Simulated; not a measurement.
Input file:

```yaml
crystal:
  lattice:
    - [4.3882181427, 0.0, 0.0]
    - [-2.1941090713, 3.8003083889, 0.0]
    - [0.0, 0.0, 6.527721073]
  atoms:
    - { symbol: Mg, position: [0.0, 0.0, 0.5] }
    - { symbol: Mg, position: [0.0, 0.0, 0.0] }
    - { symbol: Te, position: [0.33333333, 0.66666667, 0.25] }
    - { symbol: Te, position: [0.66666667, 0.33333333, 0.75] }
basis:
  ecutwfc: 420
kpoints:
  mp_grid: { grid: [9, 9, 4] }
hamiltonian:
  xc: pbe
scf:
  occupations: { method: gaussian, width: 0.02 }
output:
  forces: true
  stress: true
  eigenvalues: true
  populations: true
```

Command:
```bash
dft run input.yaml --threads 1 --pin off --max-ram 1331MiB --backend cpu --events-out ev --progress --plain --runs-dir out
```

Level of theory: DFT PBE, scalar-relativistic, plane waves, PAW.

From the run's log, abridged (final results; tables in files aren't shown):

```
SCF 1 converged in 6 iterations: F = -17810.746808 eV  dr2 = 2.45e-8
SCF converged after 6 iterations
Free energy (F): -17810.746808 eV
Harris-Foulkes:  -17810.746808 eV  (|F-HF|=2.74e-8)
Internal energy: -17810.746808 eV  (E = F + TS)
E sigma→0 (E₀):  -17810.746808 eV
Fermi energy:    8.042144 eV
--- Per-component energies (eV) ---
  E_band       = -1223.411300
  E_kinetic    = 513.091886
  E_local      = -5703.762838  (includes V_loc(G=0)·N_el)
  E_nonlocal   = -429.078791
  E_hartree    = 2750.300546
  E_xc         = -306.914166
  E_vxc        = -283.692994  (∫ρ·V_xc dr)
  E_paw        = -9911.848809  (= ΣΔE_a)
  E_vpaw       = -820.561283  (= ΣTr[D̂ρ^β])
  E_aug_tail   = -0.000356  (compensation charges beyond the density's cutoff)
  E_ewald      = -4722.534280
  E_smearing   =  0.000000  (= −TS)
--- Forces (eV/Å), atoms counted from 1 ---
  atom   1  Mg     0.00000000     0.00000000     0.00000000
  atom   2  Mg     0.00000000     0.00000000     0.00000000
  atom   3  Te     0.00000000     0.00000000     0.00000000
  atom   4  Te     0.00000000     0.00000000     0.00000000
--- Stress (GPa, compression-positive) ---
       -2.432698       0.000000       0.000000
        0.000000      -2.432698       0.000000
        0.000000       0.000000       2.694180
  P = ⅓ Tr σ = -0.7237 GPa (-7.237 kbar)
--- Band table (eV; the first three rows and the last of 36) ---
  k-point 0: bands = ["-68.8320", "-68.8314", "-35.5974", "-35.5849", "-35.5823", "-35.5823", "-35.5812", "-35.5812", "-28.5136", "-28.5136", "-28.5136", "-28.5136", "-28.4875", "-28.4875", "-28.4851", "-28.4851", "-28.4705", "-28.4702", "-4.0310", "-2.7763", "2.8438", "6.3634", "6.3634", "6.8282", "6.8282", "7.7861", "8.5750", "9.6629", "12.2468", "12.2468", "13.0877", "13.4003"]
  k-point 1: bands = ["-68.8319", "-68.8315", "-35.5955", "-35.5867", "-35.5822", "-35.5822", "-35.5814", "-35.5814", "-28.5136", "-28.5136", "-28.5136", "-28.5136", "-28.4872", "-28.4872", "-28.4855", "-28.4855", "-28.4705", "-28.4702", "-3.8889", "-3.0202", "3.4011", "6.4396", "6.4396", "6.5036", "6.7720", "6.7720", "9.2424", "9.6961", "11.9184", "11.9184", "12.3611", "12.3611"]
  k-point 2: bands = ["-68.8317", "-68.8317", "-35.5911", "-35.5911", "-35.5818", "-35.5818", "-35.5818", "-35.5818", "-28.5136", "-28.5136", "-28.5136", "-28.5136", "-28.4863", "-28.4863", "-28.4863", "-28.4863", "-28.4704", "-28.4704", "-3.5015", "-3.5015", "4.7824", "4.7824", "6.6155", "6.6155", "6.6155", "6.6155", "9.6398", "9.6398", "11.8236", "11.8236", "11.8236", "11.8236"]
  k-point 35: bands = ["-68.8317", "-68.8317", "-35.5911", "-35.5911", "-35.5820", "-35.5820", "-35.5820", "-35.5820", "-28.5129", "-28.5129", "-28.5128", "-28.5128", "-28.4866", "-28.4866", "-28.4866", "-28.4866", "-28.4696", "-28.4696", "-2.7669", "-2.7669", "3.4087", "3.4087", "3.7559", "3.7559", "6.9428", "6.9428", "11.1061", "11.1061", "11.2183", "11.2183", "12.9652", "12.9652"]
--- Löwdin populations: 4 sites ---
  site symbol q [e]
     0     Mg      8.6757
     1     Mg      8.6757
     2     Te     17.1208
     3     Te     17.1208
  spilling = 0.007827 (of n_electrons = 52.000000)
```

The calculation finished and met its thresholds.

Time and hardware: the PBE single point behind this (4 atoms in its input) took 16 s on one thread (processor not recorded). The program was a development build.
